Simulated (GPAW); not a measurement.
Crystal: CuCl.

```
Cu Cl
1.0
     1.91716    1.10687    3.06856
    -1.91716    1.10687    3.06856
     0.00000   -2.21374    3.06856
Cu Cl
1 1
Direct
  0.98729 0.98729 0.98729
  0.24571 0.24571 0.24571
```

The cell is a database's computed one.

Base run:

```yaml
Program: GPAW 26.7.0
Functional: PBE
Potentials_or_basis: GPAW PAW data sets (gpaw-data 1.2.1)
Cutoff: 500 eV
Basis: pw
k_mesh: 7 × 7 × 7
Occupations: fermi-dirac, width 0.001 eV
Spin: no spin polarisation
```

Its results: band gap on the k mesh 0.54 eV, direct; electronic dielectric tensor (diagonal) 5.35, 5.35, 4.85.

Q: The run is repeated on the same cell with these changes: hubbard terms from none to Cu d U = 6.0 eV. What comes out?

A: Band gap on the k mesh 1.81 eV, direct; electronic dielectric tensor (diagonal) 3.70, 3.70, 3.56.

The U term pushes filled and empty states of the shell apart.

Caveats: the long-wavelength limit can be off by several per cent where d states take part; an odd mesh through Γ misses points on the zone boundary, where band edges often lie; the gap is small at this level, which inflates the dielectric constant (some runs); response on these states lacks terms of the Hamiltonian (some runs).

Cost: of two timed runs behind this (inputs of 2 atoms), the shorter needed 5.5 min of wall time and the longer 5.6 min, on one thread of Intel Xeon at 2.5 GHz (Skylake/Cascade Lake). The hosts were shared with other jobs.
